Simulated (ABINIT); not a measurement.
## ZrS: single point with PBE

Crystal: ZrS.

```
Zr S
1.0
     0.00000    2.62500    2.62500
     2.62500    0.00000    2.62500
     2.62500    2.62500    0.00000
Zr S
1 1
Cartesian
  0.0000 0.0000 0.0000
  2.6250 2.6250 2.6250
```

* Program: ABINIT 10.8.3 (patched build)
* Task: single point
* Functional: PBE
* Potentials or basis: JTH PAW PBE v2.0
* Cutoff: 544 eV
* k mesh: 7 × 7 × 7
* Occupations: fermi-dirac, width 0.05 eV
* Spin: no spin polarisation
* Fine-grid cutoff: 1088.46 eV
* Exchange and correlation inside the PAW spheres: full angular mesh (pawxcdev 0, this build's default; the released program takes 1)

```yaml
Pressure: -1.8 GPa
Band_gap_on_the_k_mesh: none (metal or under the smearing width)
Valence_electrons_inside_the_program's_atomic_spheres: Zr 9.05; S 3.69
```

Levels at points of the mesh, in eV from the Fermi level:
| k point | band 5 | band 6 | band 7 | band 8 | band 9 | band 10 | band 11 | band 12 | band 13 |
| --- | --- | --- | --- | --- | --- | --- | --- | --- | --- |
| (0.00, 0.00, 0.00) | -15.85 | -3.53 | -3.53 | -3.53 | -1.34 | -1.34 | -1.34 | -0.67 | -0.67 |

Run time: 9.2 s on 1 thread of Arm Neoverse V2, on a shared host, peak memory 0.11 GiB.
